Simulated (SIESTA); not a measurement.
Here is a SIESTA 5.4.2 calculation.

Contents of ZnCdSeS.fdf:

```
SystemName                      ZnCdSeS
SystemLabel                     ZnCdSeS
NumberOfSpecies                 4
NumberOfAtoms                   4
%block ChemicalSpeciesLabel
  1  48 Cd
  2  34 Se
  3  30 Zn
  4  16 S
%endblock ChemicalSpeciesLabel

LatticeConstant                 1.0 Ang
%block LatticeVectors
     4.1075228786     0.0000000000     0.0000000000
    -2.0537614393     3.5572191595     0.0000000000
     0.0000000000     0.0000000000     6.8276490000
%endblock LatticeVectors
AtomicCoordinatesFormat         Fractional
%block AtomicCoordinatesAndAtomicSpecies
     0.0000000000     0.0000000000     0.5169700000  1  Cd
     0.3333333333     0.6666666667     0.3535650000  2  Se
     0.3333333333     0.6666666667     0.9895030000  3  Zn
     0.0000000000     0.0000000000     0.8919620000  4  S
%endblock AtomicCoordinatesAndAtomicSpecies

%block kgrid.MonkhorstPack
    8   0   0  0.0
    0   8   0  0.0
    0   0   4  0.0
%endblock kgrid.MonkhorstPack
XC.Functional                   GGA
XC.Authors                      PBE
PAO.BasisSize                   DZP
PAO.EnergyShift                 0.003 Ry
Mesh.Cutoff                     800 Ry
OccupationFunction              FD
ElectronicTemperature           0.05 eV
MaxSCFIterations                120
SCF.MustConverge                false
SCF.Mixer.Method                Pulay
SCF.Mixer.Weight                0.25
SCF.Mixer.History               8
SCF.DM.Tolerance                5.0e-05
SCF.H.Tolerance                 1.0e-03 eV
WriteForces                     true
Charge.Mulliken                 end
Charge.Hirshfeld                end
Charge.Voronoi                  end
SaveRho                         true
SaveElectrostaticPotential      true
%block PAO.Basis
  Cd 5
  n=4 0 2
    2.625 0.000
  n=5 0 2
    7.565 0.000
  n=4 1 2
    2.973 0.000
  n=5 1 1
    7.565
  n=4 2 2
    4.575 0.000
  Se 4
  n=4 0 2
    5.139 0.000
  n=4 1 2
    6.735 0.000
  n=3 2 2
    2.657 0.000
  n=4 2 1
    6.735
  Zn 5
  n=3 0 2
    2.271 0.000
  n=4 0 2
    6.330 0.000
  n=3 1 2
    2.532 0.000
  n=4 1 1
    6.330
  n=3 2 2
    4.164 0.000
%endblock PAO.Basis
```

Potentials or basis: PseudoDojo 0.4 standard (PBE files), DZP (energy shift 0.003 Ry; two zetas on semicore shells).

The run is started by

```bash
$ siesta ZnCdSeS.fdf > ZnCdSeS.out 2>&1
```

Problem. Predict the largest force.

Solution. 0.083 eV/Å.

Problem. Estimate the band gap on the k mesh.

Solution. 0.75 eV, direct.

Stress tensor (GPa, compression positive):
```
-0.22  0.00  0.00
 0.00 -0.23  0.00
 0.00  0.00  0.11
```

Caveat: short orbitals over semicore shells can move pressures by several GPa; the valence orbitals were made in a potential fitted to the semicore shell under them, which widens gaps by tenths of an eV or more; the basis of atomic orbitals isn't converged, which shifts pressures, moduli and gaps. PBE gaps usually lie below the measured ones, often by a third to a half.

Time and hardware: a run of the PBE single point behind this (4 atoms in its input) took 75 s of wall time on one thread of Arm Neoverse V2. The host was shared, so the time is rough.
